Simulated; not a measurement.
I need a comparison of magnetic orders of MnPd, space group P4/mmm. Use the program through its Python package. Settings (first run): PBEsol, PAW, cutoff 558 eV, 10×10×4 k-points, Fermi-Dirac smearing of 0.1 eV, collinear spin.

```
Mn Pd
1.0
     2.87700    0.00000    0.00000
     0.00000    2.87700    0.00000
     0.00000    0.00000    3.58500
Mn Pd
1 1
Direct
  0.00000 0.00000 0.00000
  0.50000 0.50000 0.50000
```

The script, `orders_mnpd.py`:
```python
import dft as az
import numpy as np


def count_gap(report):
    # lowest empty less highest filled band, counting bands; zero where they overlap
    return max(report.get('gap_by_band_count_ev') or 0.0, 0.0)

CELL = [
    (2.877, 0.0, 0.0),
    (0.0, 2.877, 0.0),
    (0.0, 0.0, 7.17),
]
ATOMS = [
    ('Mn', (0.0, 0.0, 0.0)),
    ('Pd', (0.5, 0.5, 0.25)),
    ('Mn', (0.0, 0.0, 0.5)),
    ('Pd', (0.5, 0.5, 0.75)),
]


def magnet(moments):
    crystal = az.Crystal(lattice=az.Lattice.of(CELL))
    for (symbol, position), moment in zip(ATOMS, moments):
        crystal = crystal.atom(symbol, position, moment=moment or None)
    return crystal

orders = {
    'FM': [4, 0, 4, 0],
    'AFM': [4, 0, -4, 0],
}

rows = []
for label, moments in orders.items():
    calc = (
        magnet(moments).calculation()
        .functional(az.Functional.PBESOL)
        .basis(41 * az.Ry)
        .kpoints(10, 10, 4)
        .occupations('Fermi-Dirac', width=0.1)
        .spin('collinear')
        .band_table()
    )
    report = calc.run(threads=1, backend='cpu').report
    rows.append((label, report['free_energy_ev'], report['magnetization_mub'], report['absolute_magnetization_mub'], max(abs(m) for m in report['site_moments_mub']), count_gap(report)))
    print(label, 'site moments:', [round(m, 2) for m in report['site_moments_mub']])

plain = (
    magnet([0] * len(ATOMS)).calculation()
    .functional(az.Functional.PBESOL)
    .basis(41 * az.Ry)
    .kpoints(10, 10, 4)
    .occupations('Fermi-Dirac', width=0.1)
    .band_table()
)
report = plain.run(threads=1, backend='cpu').report
rows.append(('NM', report['free_energy_ev'], 0.0, 0.0, 0.0, count_gap(report)))

lowest = min(row[1] for row in rows)
rows = [(row[0], 1000 * (row[1] - lowest) / 2, *row[2:]) for row in sorted(rows, key=lambda row: row[1])]
for row in rows:
    print('; '.join(f'{name} = {round(v, 4) if isinstance(v, float) else v}' for name, v in zip(['order', 'meV/magnetic atom', 'net muB', 'absolute muB', 'largest site muB', 'gap by band count eV'], row)))
print('lowest of these starts:', rows[0][0])
```

```console
$ python orders_mnpd.py
FM site moments: [3.86, 0.36, 3.86, 0.36]
AFM site moments: [3.85, -0.0, -3.85, 0.0]
order = FM; meV/magnetic atom = 0.0; net muB = 8.6718; absolute muB = 8.8184; largest site muB = 3.8565; gap by band count eV = 0.0
order = AFM; meV/magnetic atom = 11.7157; net muB = 0.0; absolute muB = 8.273; largest site muB = 3.8461; gap by band count eV = 0.0
order = NM; meV/magnetic atom = 1191.2947; net muB = 0.0; absolute muB = 0.0; largest site muB = 0.0; gap by band count eV = 0.0
lowest of these starts: FM
```

In order of energy: ferromagnetic (+0.0 meV an atom, largest site moment 3.86 μB), antiferro- or ferrimagnetic (+5.9 meV an atom, largest site moment 3.85 μB) and non-magnetic (+595.6 meV an atom, largest site moment 0.00 μB). These are the states reached from the starts typed.

The magnetic order follows from the starting moments and needn't be the lowest. For a metal this k-point mesh is coarse: on a finer one energies can move by several to tens of meV an atom and pressures by half a GPa or more, differences at one mesh by less. A gap by band count of zero or less means overlapping bands, a metal. The structure is a deposited one; some such entries were measured under pressure or heat, so a shift against it needn't be the functional's error alone. Levels are Kohn-Sham eigenvalues on this mesh, without spin-orbit coupling. Each row is the state reached from that start at the given structure, not necessarily the lowest of its order; other orders weren't tried. It ran for 69 s on 1 thread of Arm Neoverse V1, on a shared host, peak memory 0.71 GiB.
